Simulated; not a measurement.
## TiCd: one input, then a changed one

The cell is COD entry 1525204, as deposited and not checked against the literature; nothing was relaxed.

First run: DFT, PBE, all-electron PAW with datasets made for the crystal, scalar-relativistic.

Command: `dft run input.yaml --threads 1 --pin off --max-ram 4096MiB --backend cpu --events-out ev --progress --plain --runs-dir out` The run took 33 s on 1 thread of Arm Neoverse V1, on a shared host, peak memory 0.66 GiB.

```yaml
crystal:
  lattice:
    - [2.904, 0.0, 0.0]
    - [0.0, 2.904, 0.0]
    - [0.0, 0.0, 8.954]
  atoms:
    - { symbol: Ti, position: [0.0, 0.5, 0.608] }
    - { symbol: Ti, position: [0.5, 0.0, 0.392] }
    - { symbol: Cd, position: [0.0, 0.5, 0.13] }
    - { symbol: Cd, position: [0.5, 0.0, 0.87] }
kpoints:
  mp_grid: { grid: [11, 11, 4] }
  band_path:
    path:
      - [0.0, 0.0, 0.0]
      - [0.0, 0.5, 0.0]
      - [0.5, 0.5, 0.0]
      - [0.0, 0.0, 0.0]
      - [0.0, 0.0, 0.5]
      - [0.0, 0.5, 0.5]
      - [0.5, 0.5, 0.5]
      - [0.0, 0.0, 0.5]
      - [0.0, 0.5, 0.0]
    npoints: 8
scf:
  occupations: { method: fermi_dirac, width: 0.08 }
hamiltonian:
  xc: pbe
  pseudopotentials: { kind: all_electron, datasets: crystal }
output:
  forces: true
  stress: true
  eigenvalues: true
  efg: { contact_densities: true }
```

Result: converged; pressure 1.42 GPa; largest force 0.284 eV/Å; no gap on the k mesh; 11 SCF iterations.

The input is then changed:

```diff
@@ -25,7 +25,9 @@
 scf:
   occupations: { method: fermi_dirac, width: 0.08 }
+  algorithm: density_mixing
 hamiltonian:
   xc: pbe
   pseudopotentials: { kind: all_electron, datasets: crystal }
+  hubbard: { sites: [{ species: Ti, l: d, u_eff: 3.0 }], double_counting: amf }
 output:
   forces: true
```

What does the second run give?

It was refused before any iteration. The program says:
```
Error: 2 input errors — fix all and re-run
  2. hamiltonian.pseudopotentials.datasets: crystal with hamiltonian.hubbard without hamiltonian.hubbard.projectors: augmentation-sphere — beside datasets made for the crystal a Hubbard term projects on shells inside the augmentation spheres: set hamiltonian.hubbard.projectors: augmentation-sphere, with a U that was fitted under it, at the same cutoff radius
```
